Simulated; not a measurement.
# Rb2ThF6 (P-62m): settings compared

One crystal, Rb2ThF6, is run at these levels: LDA, r2SCAN+rVV10; tasks: single point, relaxation of the atoms.

All numbers are computed with an electronic-structure code; they aren't measurements. Logs are shortened: lines on timing, memory, paths and dates and some standing lists are left out, and cuts for length are marked.

## 1. The undisturbed crystal

The structure is hexagonal, space group P-62m (No. 189). The conventional cell has a = 6.850 Å, b = 6.850 Å, c = 3.830 Å, α = 90.00°, β = 90.00°, γ = 120.00°. Th (site symmetry -62m) is surrounded by 9 F at 2.44 to 2.47 Å. Around Rb (site symmetry -6) lie 9 F at 2.75 to 2.91 Å. Around F (site symmetry m2m) lie 1 Th at 2.47 Å. F (site symmetry m2m) has 2 Th at 2.44 Å and 2 F at 2.61 Å and 2 Rb at 2.75 Å as nearest neighbours.

## 2. Single point, LDA (volume scaled by 1.08)

File input.yaml:

```yaml
crystal:
  lattice:
    - [7.0280011408, 0.0, 0.0]
    - [-3.5140005704, 6.0864275258, 0.0]
    - [0.0, 0.0, 3.9295247255]
  atoms:
    - { symbol: Th, position: [0.0, 0.0, 0.0] }
    - { symbol: Rb, position: [0.6666666667, 0.3333333333, 0.5] }
    - { symbol: Rb, position: [0.3333333333, 0.6666666667, 0.5] }
    - { symbol: F, position: [0.0, 0.64, 0.0] }
    - { symbol: F, position: [0.36, 0.36, 0.0] }
    - { symbol: F, position: [0.64, 0.0, 0.0] }
    - { symbol: F, position: [0.0, 0.22, 0.5] }
    - { symbol: F, position: [0.78, 0.78, 0.5] }
    - { symbol: F, position: [0.22, 0.0, 0.5] }
hamiltonian:
  xc: lda
  pseudopotentials: { kind: paw }
kpoints:
  mp_grid: { grid: [5, 5, 7] }
scf:
  occupations: { method: fermi_dirac, width: 0.01 }
output:
  forces: true
  stress: true
  eigenvalues: true
```

Potentials or basis: built-in PAW.

Started as:

```sh
dft run input.yaml --threads 4 --pin off --max-ram 10240MiB --backend cpu --events-out ev --progress --plain --runs-dir out
```

The program printed:

```text
Warning: RAYON_NUM_THREADS=4 ignored (pool sized by the plan → 4); use --threads N
Engine: dft, x86_64-unknown-linux-gnu
Pseudopotentials: kind: paw
Pseudopotential: Th, paw, valence charge 12, recommended cutoff 420 eV (normal), Th.paw
Pseudopotential: Rb, paw, valence charge 9, recommended cutoff 420 eV (normal), Rb.paw
Pseudopotential: F, paw, valence charge 7, recommended cutoff 420 eV (normal), F.paw
Functional definition: SPW92
  exchange = slater_x
  correlation = pw_c
Crystal: 9 atoms, lattice volume = 168.087 Å³
Basis set: ecut = 420 eV, 3343 PW (Γ)
Bands: 45, of which v1, the nominal top of the filled ones, is band 36 counted from 1 (35 counted from 0)
Symmetry: 12 space group operations
Space group: P-62m (ITA 189), of the structure as read, at distance tolerance 5.5e-5 Å
k-points: 20 of 175 (time reversal used)
Non-local potential: Th, projectors of the file, l = 0: 3, l = 1: 2, l = 2: 2, l = 3: 3
Non-local potential: Rb, projectors of the file, l = 0: 3, l = 1: 2, l = 2: 2
Non-local potential: F, projectors of the file, l = 0: 2, l = 1: 2, l = 2: 1
PAW form: soft (Blöchl's): semilocal exchange-correlation on the pseudo side does not see the compensation charge
PAW frozen core: Th, regenerated for the run's functional, and the local potential with it (the file was generated under x = pbe(κ = 0.804, μ = 0.2195149727645171), c = pbe(β = 0.06672455060314922))
PAW frozen core: Rb, regenerated for the run's functional, and the local potential with it (the file was generated under x = pbe(κ = 0.804, μ = 0.2195149727645171), c = pbe(β = 0.06672455060314922))
PAW frozen core: F, regenerated for the run's functional, and the local potential with it (the file was generated under x = pbe(κ = 0.804, μ = 0.2195149727645171), c = pbe(β = 0.06672455060314922))
PAW one-centre angular grid: Th, 590 points (default); XC on 64 Gauss nodes
PAW one-centre angular grid: Rb, 110 points (default); XC on 64 Gauss nodes
PAW one-centre angular grid: F, 110 points (default); XC on 64 Gauss nodes
Initial density: superposition of atomic densities (neutral atoms: chi_scale 0, normalization atom), corrected by the library's trained network
Initial wavefunctions: pseudopotential atomic-orbital guess
Functional: x = slater, c = lda
SCF iter   1: F=—  HF=-23991.186574 eV  |F-HF|=—  |Δ(HF+E_count)|=         —  Δρ=1.76e-2  dr2=3.99e-1  ethr=1.77e-3  ⟨swp⟩=7.2  Hψ=3752  notcnv=0
preconditioner: auto → Resta (q_TF=auto, 2.369 Å⁻¹)  ε∞=4.3  [insulator: Δε(μ)=4.764 eV  Ē_g=13.148 eV  σ=0.010 eV  W_gap=1.00  n_scr=32 (ndim 8)  ℏωp=24.0 eV  f_vac=0.106  D(μ)=0.00/eV (n_scr^D=0)  ε∞_Penn≈4.3]
SCF iter   2: F=—  HF=-23991.097834 eV  |F-HF|=—  |Δ(HF+E_count)|=   8.87e-2  Δρ=6.43e-3  dr2=3.20e-2  ethr=5.54e-4  ⟨swp⟩=2.0  Hψ=1799  notcnv=0  defer=39
SCF iter   3: F=—  HF=-23991.090172 eV  |F-HF|=—  |Δ(HF+E_count)|=   7.66e-3  Δρ=2.01e-3  dr2=4.39e-3  ethr=4.44e-5  ⟨swp⟩=2.0  Hψ=1602  notcnv=0  defer=19
automatic band count: iteration 3 solves 44 bands in place of 45: the levels show a gap, and the empty bands left out lie too high to hold charge; the band table lists the bands solved (type scf.n_extra_bands for more)
SCF iter   4: F=—  HF=-23991.089344 eV  |F-HF|=—  |Δ(HF+E_count)|=   8.28e-4  Δρ=6.71e-4  dr2=5.03e-4  ethr=6.10e-6  ⟨swp⟩=2.2  Hψ=1574  notcnv=0  defer=19
SCF iter   5: F=—  HF=-23991.089246 eV  |F-HF|=—  |Δ(HF+E_count)|=   9.79e-5  Δρ=1.63e-4  dr2=3.60e-5  ethr=6.98e-7  ⟨swp⟩=2.0  Hψ=1521  notcnv=0  defer=19
SCF iter   6: F=—  HF=-23991.089259 eV  |F-HF|=—  |Δ(HF+E_count)|=   1.25e-5  Δρ=3.90e-5  dr2=3.52e-6  ethr=5.00e-8  ⟨swp⟩=2.0  Hψ=1583  notcnv=0  defer=19
SCF iter   7: F=—  HF=-23991.089260 eV  |F-HF|=—  |Δ(HF+E_count)|=   1.10e-6  Δρ=1.44e-5  dr2=5.44e-7  ethr=4.88e-9  ⟨swp⟩=2.8  Hψ=1369  notcnv=0  defer=19
SCF iter   8: F=-23991.089260 eV  HF=-23991.089260 eV  |F-HF|=3.20e-9  |Δ(HF+E_count)|=   1.26e-7  Δρ=2.00e-6  dr2=8.78e-9  ethr=1.39e-10  ⟨swp⟩=10.4  Hψ=3521  notcnv=0
SCF 1 converged in 8 iterations: F = -23991.089260 eV  dr2 = 8.78e-9
SCF converged after 8 iterations
Free energy (F): -23991.089260 eV
Harris-Foulkes:  -23991.089260 eV  (|F-HF|=3.20e-9)
Internal energy: -23991.089260 eV  (E = F + TS)
E sigma→0 (E₀):  -23991.089260 eV
Fermi energy:    4.920250 eV
--- Per-component energies (eV) ---
  E_band       = -426.483412
  E_kinetic    = 1830.674557
  E_local      = -5320.952769  (includes V_loc(G=0)·N_el)
  E_nonlocal   = 965.299684
  E_hartree    = 1840.425583
  E_xc         = -1111.226564
  E_vxc        = -1055.739857  (∫ρ·V_xc dr)
  E_paw        = -17858.367396  (= ΣΔE_a)
  E_vpaw       = -526.630704  (= ΣTr[D̂ρ^β])
  E_aug_tail   = 0.012041  (compensation charges beyond the density's cutoff)
  E_ewald      = -4338.417304
  E_core_change = 1.462908  (= ΣΔE_core)
  E_smearing   = -0.000000  (= −TS)
  E_closure    = -0.000000  (closes the sum)
  Σ components = -23991.089260   (vs F -23991.089260, Δ=0.00e0)
--- Forces (eV/Å), atoms counted from 1 ---
  atom   1  Th    -0.00000000    -0.00000000     0.00000000
  atom   2  Rb     0.00000000    -0.00000000    -0.00000000
  atom   3  Rb    -0.00000000     0.00000000     0.00000000
  atom   4  F     -0.86413703     1.49672924     0.00000000
  atom   5  F     -0.86413703    -1.49672924    -0.00000000
  atom   6  F      1.72827406    -0.00000000     0.00000000
  atom   7  F      0.50891058    -0.88145899    -0.00000000
  atom   8  F      0.50891058     0.88145899     0.00000000
  atom   9  F     -1.01782117    -0.00000000     0.00000000
  max |Σ_I F_I| component: 5.06e-19 eV/Å
--- Stress (GPa, compression-positive) ---
      -11.920620       0.000000      -0.000000
        0.000000     -11.920620      -0.000000
       -0.000000      -0.000000     -11.467770
  P = ⅓ Tr σ = -11.7697 GPa (-117.697 kbar)
--- Band table (eV; the first three rows and the last of 20) ---
  k-point 0: bands = ["-34.5812", "-19.8294", "-19.7534", "-17.6459", "-17.6261", "-17.6261", "-16.2222", "-16.2222", "-16.0762", "-12.1323", "-11.6461", "-11.6461", "-4.1058", "-4.1058", "-3.8293", "-3.8293", "-3.7582", "-3.6466", "-0.9087", "-0.2882", "-0.2882", "0.4541", "0.4541", "0.8814", "0.8814", "0.9268", "0.9906", "1.2750", "2.0212", "2.0212", "2.0379", "2.0756", "2.0756", "2.1471", "2.1471", "2.3916", "7.5186", "7.7051", "7.7566", "7.7566", "7.8563", "7.9917", "7.9917", "8.7354"]
  k-point 1: bands = ["-34.5745", "-19.8203", "-19.7469", "-17.7568", "-17.5945", "-17.5945", "-16.2258", "-16.2258", "-16.0849", "-12.0144", "-11.7123", "-11.7123", "-4.1090", "-4.1090", "-3.8370", "-3.8210", "-3.8210", "-3.7664", "-0.7828", "-0.2526", "-0.2526", "0.5145", "0.5145", "0.7899", "0.9012", "0.9012", "1.0567", "1.3532", "1.9351", "1.9351", "2.0394", "2.0394", "2.0587", "2.2136", "2.2136", "2.2657", "7.5635", "7.6909", "7.7636", "7.7636", "7.8123", "7.9472", "7.9472", "9.0596"]
  k-point 2: bands = ["-34.5593", "-19.7999", "-19.7321", "-17.9910", "-17.5203", "-17.5203", "-16.2359", "-16.2359", "-16.1027", "-11.8605", "-11.8605", "-11.7671", "-4.1216", "-4.1216", "-4.0176", "-4.0065", "-3.7958", "-3.7958", "-0.4939", "-0.1193", "-0.1193", "0.5473", "0.5473", "0.5545", "0.9641", "0.9641", "1.1968", "1.4466", "1.8165", "1.8165", "1.9984", "1.9984", "2.0387", "2.0928", "2.2717", "2.2717", "7.5457", "7.6591", "7.7703", "7.7703", "7.7815", "7.8360", "7.8360", "9.7349"]
  k-point 19: bands = ["-34.5471", "-19.7547", "-19.7430", "-18.2000", "-17.4466", "-17.4381", "-16.2626", "-16.2556", "-16.0918", "-11.9750", "-11.9716", "-11.5895", "-4.1804", "-4.1696", "-4.0908", "-3.9661", "-3.9069", "-3.7732", "-0.3254", "-0.1387", "-0.0592", "0.3028", "0.3059", "0.4922", "0.9893", "1.1021", "1.4314", "1.4373", "1.7689", "1.8040", "1.9489", "2.0842", "2.1129", "2.1570", "2.3059", "2.3196", "7.4907", "7.6260", "7.7110", "7.7121", "7.7455", "7.7732", "7.7781", "10.2581"]
```

It took 3.1 s on 4 threads of AMD EPYC 7B13 (Zen 3), shared host; peak memory 0.54 GiB.

Results:

```yaml
Free_energy: -23991.0893 eV
Pressure: -11.8 GPa
Largest_force: 1.728 eV/Å
Band_gap_on_the_k_mesh: 5.08 eV, indirect (least direct gap 5.13 eV)
```

Forces on the atoms (eV/Å):
```
Th   0.000  0.000  0.000
Rb   0.000  0.000  0.000
Rb   0.000  0.000  0.000
F   -0.864  1.497  0.000
F   -0.864 -1.497  0.000
F    1.728  0.000  0.000
F    0.509 -0.881  0.000
F    0.509  0.881  0.000
F   -1.018  0.000  0.000
```

Stress tensor (GPa, compression positive):
```
-11.92   0.00   0.00
  0.00 -11.92   0.00
  0.00   0.00 -11.47
```

Caveat: odd divisions of the mesh miss points on the zone boundary, where band edges often lie, so the gap on the mesh can be too wide; the pressure holds a Pulay correction of +0.6 GPa for the finite cutoff; spin-orbit coupling is left out, which moves the levels of the heavy elements; the PAW data sets come from PBE, with cores solved anew for the run's functional, which leaves a small shift of forces and pressure. A k mesh can miss the band edges.

## 3. Relaxation of the atoms, r2SCAN+rVV10 (atoms moved at random, drawn with an rms of 0.15 Å)

File input.yaml:

```yaml
crystal:
  lattice:
    - [6.85, 0.0, 0.0]
    - [-3.425, 5.9322740159, 0.0]
    - [0.0, 0.0, 3.83]
  atoms:
    - { symbol: Th, position_ang: [0.021293225, -0.028029995, -0.17747071] }
    - { symbol: Rb, position_ang: [3.2889453, 1.988213501, 1.87314959] }
    - { symbol: Rb, position_ang: [0.002192, 4.09775387, 1.83565389] }
    - { symbol: F, position_ang: [-2.2324698, 3.648194281, 0.02569547] }
    - { symbol: F, position_ang: [1.101038175, 2.165784259, 0.01058612] }
    - { symbol: F, position_ang: [4.4776258, -0.096684202, 0.11704863] }
    - { symbol: F, position_ang: [-0.627319575, 1.43730101, 1.94032396] }
    - { symbol: F, position_ang: [2.60265065, 4.667892861, 1.95390131] }
    - { symbol: F, position_ang: [1.4649958, 0.051670107, 1.83628967] }
hamiltonian:
  xc: r2scan
  pseudopotentials: { kind: paw }
  dispersion: rvv10
kpoints:
  mp_grid: { grid: [1, 1, 2] }
scf:
  occupations: { method: fixed }
output:
  forces: true
  stress: true
relax:
  f_tol: 0.01
  max_steps: 40
basis:
  ecutwfc: "250 eV"
```

Potentials or basis: built-in PAW.

Started as:

```sh
dft run input.yaml --threads 4 --pin off --max-ram 10240MiB --backend cpu --events-out ev --progress --plain --runs-dir out
```

Wall time 20 s (4 threads of AMD EPYC 7B13 (Zen 3), shared host); peak memory 0.56 GiB.

These settings aren't checked as converged (typed here: basis.ecutwfc = 250 eV; kpoints.mp_grid.grid = 1 × 1 × 2; magnetization = left out): the numbers below hold their error.

Results:

- Free energy: -24650.7527 eV
- Energy gained by relaxing: 99.7 meV/atom
- Ionic steps: 6
- Pressure after relaxing: -1.1 GPa
- Largest force after relaxing: 0.007 eV/Å
- Band gap on the k mesh: 7.39 eV

Caveat: the k mesh is coarse (spacing up to 1.06 Å⁻¹), so the values aren't converged; the magnetic or orbital state may not be the lowest; the pressure holds a Pulay correction of +83.8 GPa for the finite cutoff; spin-orbit coupling is left out, which moves the levels of the heavy elements; the PAW data sets come from PBE, with cores solved anew for the run's functional, which leaves a small shift of forces and pressure; the cutoff lies under the one recommended for these potentials; the thresholds are loose for stress.

## 4. Single point, LDA (volume scaled by 1.08)

File input.yaml:

```yaml
crystal:
  lattice: { a: 7.02800114, b: 7.02800114, c: 3.92952473, alpha: 90.0, beta: 90.0, gamma: 120.0 }
  space_group: 189
  reduce_to_primitive: true
  atoms:
    - { symbol: Th, wyckoff: "1a", position: [0.0, 0.0, 0.0] }
    - { symbol: Rb, wyckoff: "2d", position: [0.6666666667, 0.3333333333, 0.5] }
    - { symbol: F, wyckoff: "3f", position: [0.0, 0.64, 0.0] }
    - { symbol: F, wyckoff: "3g", position: [0.0, 0.22, 0.5] }
hamiltonian:
  xc: lda
  pseudopotentials: { kind: paw }
kpoints:
  mp_grid: { grid: [5, 5, 7] }
scf:
  occupations: { method: fermi_dirac, width: 0.01 }
output:
  forces: true
  stress: true
  eigenvalues: true
  write_density: true
  write_potential: true
  elf: true
  volumetric_format: npy
```

Started as:

```sh
dft run input.yaml --threads 4 --pin off --max-ram 10240MiB --backend cpu --events-out ev --progress --plain --runs-dir out
```

Run time: 4.3 s. Hardware: 4 threads of AMD EPYC 7B13 (Zen 3), shared host; peak memory 0.56 GiB.

Results (log left out):

* Free energy: -23991.0893 eV
* Pressure: -11.8 GPa
* Largest force: 1.728 eV/Å
* Band gap on the k mesh: 5.08 eV, indirect (least direct gap 5.13 eV)

Forces in eV/Å, atoms in the order of the input:
```
Th   0.000  0.000  0.000
Rb   0.000  0.000  0.000
Rb   0.000  0.000  0.000
F   -0.864  1.497  0.000
F   -0.864 -1.497  0.000
F    1.728  0.000  0.000
F    0.509 -0.881  0.000
F   -1.018  0.000  0.000
F    0.509  0.881  0.000
```

Stress tensor (GPa, compression positive):
```
-11.92   0.00   0.00
  0.00 -11.92   0.00
  0.00   0.00 -11.47
```

Levels at points of the mesh, in eV from the valence-band top:
```
           k point  band 33  band 34  band 35  band 36  band 37  band 38  band 39  band 40
(0.00, 0.00, 0.00)    -0.32    -0.24    -0.24     0.00     5.13     5.31     5.36     5.36
```

Caveat: odd divisions of the mesh miss points on the zone boundary, where band edges often lie, so the gap on the mesh can be too wide; the pressure holds a Pulay correction of +0.6 GPa for the finite cutoff; spin-orbit coupling is left out, which moves the levels of the heavy elements; the PAW data sets come from PBE, with cores solved anew for the run's functional, which leaves a small shift of forces and pressure. A k mesh can miss the band edges.

## 5. The reference run

An earlier run on the cell as given: functional PBE; potentials or basis built-in PAW; cutoff 420 eV (not typed: the program's choice for these potentials); k mesh 5 × 5 × 7; occupations fermi-dirac, width 0.05 eV; no spin polarisation.

- Pressure: -1.4 GPa
- Largest force: 1.204 eV/Å
- Band gap on the k mesh: 5.62 eV, indirect (least direct gap 5.70 eV)
